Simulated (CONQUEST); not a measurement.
Crystal: SrCu2As2.

```
Sr As Cu
1.0
     4.18554    0.00000    0.00000
     0.00000    4.18554    0.00000
     0.00000    0.00000   10.82186
Sr As Cu
2 4 4
Direct
  0.00000 0.00000 0.00000
  0.50000 0.50000 0.50000
  0.00000 0.00000 0.37027
  0.50000 0.50000 0.87027
  0.00000 0.00000 0.62973
  0.50000 0.50000 0.12973
  0.00000 0.50000 0.25000
  0.50000 0.00000 0.75000
  0.00000 0.50000 0.75000
  0.50000 0.00000 0.25000
```

The cell is a database's computed one.

- Program: CONQUEST 1.3
- Task: single point
- Functional: PBE
- Potentials or basis: PseudoDojo NC PBE, DZP, grid cutoff 150 Ha
- k mesh: 7 × 7 × 3
- Occupations: fermi-dirac, width 0.05 eV
- Spin: no spin polarisation

On this cell: pressure 3.5 GPa; largest force 0.271 eV/Å; band gap on the k mesh none (metal or under the smearing width).

The same run follows on a disturbed copy (atoms moved at random, drawn with an rms of 0.05 Å):

```
Sr As Cu
1.0
     4.18554    0.00000    0.00000
     0.00000    4.18554    0.00000
     0.00000    0.00000   10.82186
Sr As Cu
2 4 4
Cartesian
  0.0471 0.0164 10.7499
  2.1398 2.1091 5.3389
  0.0130 0.0461 4.0629
  2.1058 2.1389 9.4738
  0.0240 0.0155 6.7678
  2.1168 2.1083 1.3569
  2.0705 0.0078 8.0766
  4.1633 2.1006 2.6657
  2.0735 0.0099 2.7028
  4.1663 2.1027 8.1138
```

Task: What changes?

Result: The energy (extrapolated to zero smearing) moves by +3.0 meV/atom; pressure 3.0 GPa; largest force 0.342 eV/Å; band gap on the k mesh none (metal or under the smearing width).

Forces in eV/Å, atoms in the order of the input:
```
Sr  -0.132  0.049  0.225
Sr  -0.132  0.049  0.225
As  -0.024 -0.168 -0.296
As  -0.024 -0.168 -0.296
As  -0.149 -0.009  0.074
As  -0.149 -0.009  0.074
Cu   0.213  0.142  0.061
Cu   0.213  0.142  0.061
Cu   0.101 -0.006 -0.076
Cu   0.101 -0.006 -0.076
```

Stress tensor (GPa, compression positive):
```
 3.27 -0.03  0.13
-0.03  3.01 -0.24
 0.13 -0.24  2.70
```

The forces don't sum to zero, so they hold noise of the program's grid.

Caveats: the box holds several primitive cells, so bands are folded and the points are those of the box's own zone; the basis of atomic orbitals isn't converged, which shifts pressures, moduli and gaps.

Of two timed runs behind this (PBE single point), the shorter took 6.4 min of wall time and the longer 6.6 min, on one thread of Intel Xeon at 2.6 GHz (Ice Lake). Launch command: `OMP_NUM_THREADS=1 Conquest`. The hosts were shared with other jobs, which can slow a run.
